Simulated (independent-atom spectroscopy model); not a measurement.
## Cr₃Os: photoelectron survey

Material: Cr₃Os, density 11.238 g/cm³ (from a cell in the Crystallography Open Database). Simulated survey. Each area is atoms × Dirac-Hartree-Slater cross section × dipole angular factor (unpolarised light) × TPP-2M mean free path, with flat transmission and tabulated elemental binding energies, so there are no chemical shifts. The TPP-2M gap parameter is set to 0, which shortens the paths if the solid is an insulator. At this photon energy non-dipole terms are ignored and TPP-2M is extrapolated. Listed are full shells bound by more than 14 eV, with kinetic energy above 150 eV and area above 1 % of the strongest (a doublet is listed only if both partners pass the cuts on binding and kinetic energy, and then whole if its stronger partner passes 1 %); Auger lines and the 2s levels of N, O and F are left out, and shallow levels are bands in real solids.

Conditions: photon energy 5414.7 eV, 54.7° between source and analyser.

```tsv
binding energy (eV)	assignment	relative intensity
42.2	Cr 3p	4.2
44.5	Os 5p3/2	4.5
50.7	Os 4f7/2	3.5
53.4	Os 4f5/2	2.9
58.0	Os 5p1/2	2.6
74.1	Cr 3s	5.8
84.0	Os 5s	2.5
278.5	Os 4d5/2	24.6
293.1	Os 4d3/2	18.2
470.7	Os 4p3/2	26.8
549.1	Os 4p1/2	14.3
574.1	Cr 2p3/2	21.0
583.8	Cr 2p1/2	11.1
658.2	Os 4s	11.6
696.0	Cr 2s	37.8
1960.0	Os 3d5/2	100.0
2031.0	Os 3d3/2	72.6
2457.0	Os 3p3/2	76.6
2792.0	Os 3p1/2	35.5
3049.0	Os 3s	23.1
```
